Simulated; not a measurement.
Runs of the program on NbRu. Symmetry: Pm-3m, No. 221, cubic system. Conventional cell: a = 3.184 Å, b = 3.184 Å, c = 3.184 Å, α = 90.00°, β = 90.00°, γ = 90.00°. Around Ru (site symmetry m-3m) lie 8 Nb at 2.76 Å. Nb (site symmetry m-3m) is surrounded by 8 Ru at 2.76 Å.

| level | gap on the mesh (eV) | pressure (GPa) | relaxed volume (Å³/atom) |
| --- | --- | --- | --- |
| PBE+D3(BJ) | none | 0.0 | 15.52 |
| PBE | none | 0.0 | 15.99 |
| PBE+D3(BJ)-ATM | none | 0.0 | (a) |
| PBE+D4 | none | 0.0 | 15.72 |

Alike in all rows: task relaxation of cell and atoms; potentials or basis built-in PAW; no spin polarisation; cell relaxed; k mesh 8 × 8 × 8; cutoff (eV) 420; smearing fermi-dirac 0.05 eV.

Task: Fill in the values left out.

Result: (a) 15.62.

Caveats: the plane-wave basis is chosen anew once the cell has moved, so the energies of steps on either side of that aren't comparable; pairwise dispersion overbinds metals, which lowers pressure and volume (some runs).

A k mesh can miss the band edges, and the runs leave out spin-orbit coupling on Nb, Ru.

A gap of «none» marks a metal or a gap under the smearing width.

Timing: 4 timed runs behind this (inputs of 2 atoms) needed 4.3 to 5.7 s of wall time each, on 2 threads of Arm Neoverse V1. Among them: PBE+D3(BJ) cell relaxation, 4.3 s; PBE cell relaxation, 4.5 s; PBE+D4 cell relaxation, 4.9 s. Each time covers all that its run computed. The hosts were shared with other jobs. The program was a development build.
